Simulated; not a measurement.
## What DFT gives for ScCuO₂

```
CELL_PARAMETERS angstrom
3.25502 0.00000 0.00000
-1.62751 2.81893 0.00000
0.00000 0.00000 11.54633
ATOMIC_POSITIONS crystal
Cu 0.33330 0.66670 0.25000
Cu 0.66660 0.33330 0.75000
Sc 0.00000 0.00000 0.00000
Sc 0.00000 0.00000 0.50000
O 0.33330 0.66670 0.08941
O 0.66660 0.33330 0.58941
O 0.33330 0.66670 0.41059
O 0.66670 0.33340 0.91059
```

The numbers come from plane-wave PAW DFT: r2SCAN, with U_eff = 3.55 eV on Cu d (all-electron-ortho-atomic projectors), no spin polarisation, 500 eV, 9×9×3 Γ-centred k points, fermi-dirac occupations (width 0.1 eV). Nothing was relaxed.

Question: Is there a gap, and of what kind?

Answer: The gap is 3.12 eV, indirect (the least direct gap found is 3.21 eV).

Question: Which orbitals make up the band edges?

Answer: Within 0.7 eV of the edges, the states project mainly on Cu d (62 %), O p (21 %) and Cu s (14 %) below the gap and on Sc d (49 %) and Cu s (17 %) above it.

Question: Is the cell too large or too small?

Answer: The pressure is -5.2 GPa (compression positive), so with the atoms held at these fractions the cell would first shrink.

Question: What do density and ELF say about some of the short contacts?

Answer: Cu–O at 1.85 Å: least valence density 0.79 e/Å³ and ELF 0.21 there. Sc–O at 2.14 Å: least valence density 0.45 e/Å³ and ELF 0.14 there. These are pseudo-fields; inside the PAW spheres they differ from the all-electron ones.

Question: Which atom feels the largest force, and which way?

Answer: The largest is on O5 (and as large on other atoms): 0.23 eV/Å, components (0.00, 0.00, -0.23). It makes 180° with the line to a nearest neighbour, Cu1 at 1.85 Å, pointing away from it.

Question: How is the charge shared?

Answer: Bader charges in e: Sc +2.11, Cu +0.57, O -1.34. In the mean Sc gives up most and O takes most.

Origin: a database entry at a rescaled volume.

Cost: the run behind this (8 atoms in its input) took 49 s of wall time on one thread (processor not recorded). The program was a development build.
